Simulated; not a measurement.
Crystal: AgB2.

```
Ag B
1.0
     3.00000    0.00000    0.00000
    -1.50000    2.59808    0.00000
     0.00000    0.00000    3.24000
Ag B
1 2
Cartesian
  0.0000 0.0000 0.0000
  1.5000 0.8660 1.6200
  0.0000 1.7321 1.6200
```

| Quantity | Value |
| --- | --- |
| Program | unnamed code |
| Task | relaxation of cell and atoms |
| Functional | r2SCAN |
| Potentials or basis | built-in PAW |
| Cutoff | 500 eV (not typed: the program's choice for these potentials) |
| k mesh | 10 × 10 × 8 |
| Occupations | fermi-dirac, width 0.05 eV |
| Spin | no spin polarisation |

At the start: volume 8.42 Å³/atom.

Task: How do energy, volume and symmetry change on relaxing?

Result: It ends after 12 steps and the volume is 10.68 Å³/atom (+26.9 %); space group P6/mmm (No. 191, to 0.05 Å).

The path:
```csv
step,energy change (eV),largest force (eV/Å),volume (Å³)
1,0.0000,0.0000,25.25
2,-0.6365,0.0000,27.34
3,-0.9734,0.0000,29.03
4,-1.1583,0.0000,30.27
5,-1.2663,0.0000,30.50
6,-1.3122,0.0000,31.43
7,-1.3153,0.0000,31.87
8,-1.3153,0.0000,31.90
9,-1.3290,0.0000,31.90
10,-1.3296,0.0000,32.02
11,-1.3296,0.0000,32.04
12,-1.3296,0.0000,32.04
```

Final structure:
```
CELL_PARAMETERS angstrom
3.00802 0.00000 0.00000
-1.50401 2.60502 0.00000
0.00000 0.00000 4.08893
ATOMIC_POSITIONS crystal
Ag 0.00000 0.00000 0.00000
B 0.66667 0.33333 0.50000
B 0.33333 0.66667 0.50000
```

Caveat: the volume moved by over 15 %; the plane-wave basis is chosen anew once the cell has moved, so the energies of steps on either side of that aren't comparable; the PAW data sets come from PBE, with cores solved anew for the run's functional, which leaves a small shift of forces and pressure.

Timing: the r2SCAN cell relaxation behind this (3 atoms in its input) took 25 s of wall time on 2 threads of Arm Neoverse V2, with a peak memory of 0.42 GiB. The command was `dft run input.yaml --threads 2 --pin off --max-ram 5632MiB --backend cpu --events-out ev --progress --plain --runs-dir out`. The host was shared with other jobs. The program was a development build.
